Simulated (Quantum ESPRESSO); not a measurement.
A calculation with Quantum ESPRESSO 7.5 of TaSeS (native input, structure typed inline):

pw.in

```
&CONTROL
  calculation = 'scf'
  prefix = 'pwscf'
  outdir = './tmp'
  pseudo_dir = './pseudo'
  tprnfor = .true.
  tstress = .true.
  disk_io = 'low'
/
&SYSTEM
  ibrav = 0
  celldm(1) = 8
  nat = 3
  ntyp = 3
  ecutwfc = 56
  ecutrho = 448
  nbnd = 19
  occupations = 'smearing'
  smearing = 'fd'
  degauss = 0.00367493
/
&ELECTRONS
  conv_thr = 6d-10
  electron_maxstep = 120
  mixing_beta = 0.5
/
ATOMIC_SPECIES
Ta   180.9479 ta_pbesol_v1.uspp.F.UPF
Se    78.9710 se_pbesol_v1.uspp.F.UPF
S     32.0600 s_pbesol_v1.4.uspp.F.UPF
CELL_PARAMETERS alat
  0.8110061472700   0.0000000000000   0.0000000000000
 -0.4055030736468   0.7023519261691   0.0000000000000
  0.0000000000000   0.0000000000000   1.5117690889123
ATOMIC_POSITIONS crystal
Ta     0.0000000000    0.0000000000    0.0105970000
Se     0.6666666667    0.3333333333    0.7439080000
S      0.3333333333    0.6666666667    0.2454950000
K_POINTS automatic
9 9 4 0 0 0
```

Contents of pp_density.in:

```
&INPUTPP
  prefix = 'pwscf'
  outdir = './tmp'
  filplot = 'density.dat'
  plot_num = 0
/
&PLOT
  nfile = 1
  filepp(1) = 'density.dat'
  iflag = 3
  output_format = 6
  fileout = 'density.cube'
/
```

Contents of pp_potential.in:

```
&INPUTPP
  prefix = 'pwscf'
  outdir = './tmp'
  filplot = 'potential.dat'
  plot_num = 11
/
&PLOT
  nfile = 1
  filepp(1) = 'potential.dat'
  iflag = 3
  output_format = 6
  fileout = 'potential.cube'
/
```

Potentials or basis: GBRV 1.5 PBEsol.

The run is started by

```bash
$ OMP_NUM_THREADS=1 mpirun -n 2 pw.x -nk 2 -in pw.in > pw.out
$ OMP_NUM_THREADS=1 mpirun -n 1 pp.x -in pp_density.in > pp_density.out
$ OMP_NUM_THREADS=1 mpirun -n 1 pp.x -in pp_potential.in > pp_potential.out
```

The cell comes from a database or a generator and needn't be the stable form of this composition.

**Question.** Write the same calculation in another form: ASE script, structure from a P1 CIF.

**Answer.** As run:

File run.py:

```python
import numpy as np
from ase.calculators.espresso import Espresso, EspressoProfile
from ase.io import read

atoms = read('TaSeS.cif')

input_data = {
    'control': {'calculation': 'scf', 'prefix': 'pwscf', 'outdir': './tmp', 'tprnfor': True, 'tstress': True, 'disk_io': 'nowf'},
    'system': {'ecutwfc': 56.0, 'ecutrho': 448.0, 'nbnd': 19, 'occupations': 'smearing', 'smearing': 'fd', 'degauss': 0.00367493},
    'electrons': {'conv_thr': 6e-10, 'electron_maxstep': 120, 'mixing_beta': 0.5},
}
pseudopotentials = {'S': 's_pbesol_v1.4.uspp.F.UPF', 'Ta': 'ta_pbesol_v1.uspp.F.UPF', 'Se': 'se_pbesol_v1.uspp.F.UPF'}
profile = EspressoProfile(command='mpirun -n 2 pw.x -nk 2', pseudo_dir='pseudo')
dft = Espresso(profile=profile, input_data=input_data, pseudopotentials=pseudopotentials, kpts=(9, 9, 4), koffset=(0, 0, 0))
atoms.calc = dft

print(f'energy {atoms.get_potential_energy():.8f} eV')
print('forces (eV/A)')
print(np.round(atoms.get_forces(), 6))
print('stress (eV/A^3, Voigt)')
print(np.round(atoms.get_stress(), 8))
print(f'Fermi level {dft.get_fermi_level():.4f} eV')
```

File TaSeS.cif:

```cif
data_TaSeS
_cell_length_a 3.43332777
_cell_length_b 3.43332777
_cell_length_c 6.39995000
_cell_angle_alpha 90.00000000
_cell_angle_beta 90.00000000
_cell_angle_gamma 120.00000000
_space_group_name_H-M_alt 'P1'
_space_group_name_Hall 'P 1'
_space_group_IT_number 1
loop_
_space_group_symop_operation_xyz
'x,y,z'
loop_
_atom_site_label
_atom_site_type_symbol
_atom_site_symmetry_multiplicity
_atom_site_Wyckoff_symbol
_atom_site_fract_x
_atom_site_fract_y
_atom_site_fract_z
_atom_site_occupancy
Ta1 Ta 1 a 0.0000000000 0.0000000000 0.0105970000 1
Se1 Se 1 a 0.6666666667 0.3333333333 0.7439080000 1
S1 S 1 a 0.3333333333 0.6666666667 0.2454950000 1
```

Potentials or basis: GBRV 1.5 PBEsol.

The run is started by

```bash
$ OMP_NUM_THREADS=1 python run.py
```

Both were run:

|  | native input, structure typed inline | ASE script, structure from a P1 CIF |
| --- | --- | --- |
| Pressure | -4.4 GPa | -4.4 GPa |
| Largest force | 0.421 eV/Å | 0.421 eV/Å |
| Band gap on the k mesh | none (metal or under the smearing width) | none (metal or under the smearing width) |

Keys that steer only the numerical path or the files written may differ.

Caveat: this functional lacks dispersion, which binds the layers, so the pressure and a relaxed spacing across them are unreliable.

Time and hardware: of two timed runs behind this (PBEsol single point; inputs of 3 atoms), the shorter took 34 s of wall time and the longer 38 s, on 2 MPI ranks of Arm Neoverse V2. The hosts were shared with other jobs, which can slow a run.
